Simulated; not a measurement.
**SrAl2: what symmetry allows forces and stress to be**

```
Sr Al
1.0
     0.00000    4.18279    4.18279
     4.24472    0.00000    4.18279
     4.24472    4.18279    0.00000
Sr Al
2 4
Direct
  0.99833 0.00167 0.00167
  0.24833 0.25167 0.25167
  0.63160 0.62562 0.62271
  0.12007 0.62271 0.62562
  0.62438 0.12993 0.61840
  0.62729 0.61840 0.12993
```

Method: DFT PBEsol, scalar-relativistic, plane waves, PAW.

Cutoff 420 eV; k points 6×6×6 on the computed 6-atom cell (Γ-centred); Gaussian smearing, width 0.10 eV; no spin polarisation.

This distorted cell has space group I4_1, with 4 operations.

Question: Without a calculation: in which directions can each atom feel a force?

Answer: A force must be left unchanged by every operation that keeps its atom in place, so it lies in the space that those operations leave fixed. Atoms that the group maps onto each other feel forces of one size.
| atom | site symmetry | operations at the site | equivalent to atom | allowed force (Cartesian) |
| --- | --- | --- | --- | --- |
| Sr1 | 2.. | 2 | 1 | along (1.00, 0.00, 0.00) |
| Sr2 | 2.. | 2 | 1 | along (1.00, 0.00, 0.00) |
| Al3 | 1 | 1 | 3 | any direction |
| Al4 | 1 | 1 | 3 | any direction |
| Al5 | 1 | 1 | 3 | any direction |
| Al6 | 1 | 1 | 3 | any direction |

That leaves 4 independent force components of 18, tied by 1 condition that the forces sum to zero, so 3 remain. A relaxation in this cell that keeps the symmetry moves the atoms in these directions alone.

Question: And the stress tensor?

Answer: It must be invariant under the point group, which leaves 2 independent components: yz, xz, xy vanish; yy = zz.

Question: Do the computed values obey this?

Answer: Yes. Forces (eV/Å):
```
Sr1 -0.087  0.000  0.000
Sr2 -0.087  0.000  0.000
Al3  0.043 -0.067 -0.097
Al4  0.043  0.067  0.097
Al5  0.043  0.097 -0.067
Al6  0.043 -0.097  0.067
```

Stress (GPa, compression positive, xx yy zz yz xz xy): -4.05 -3.21 -3.21 0.00 0.00 0.00. The program imposes the same operations on density, forces and stress, so this confirms the analysis and is no independent test of the calculation.

Time and hardware: the PBEsol single point behind this (6 atoms in its input) took 14 s (wall time) on one thread (processor not recorded). Command: `dft run input.yaml --threads 1 --pin off --max-ram 1331MiB --backend cpu --events-out ev --progress --plain --runs-dir out`. The program was a development build.
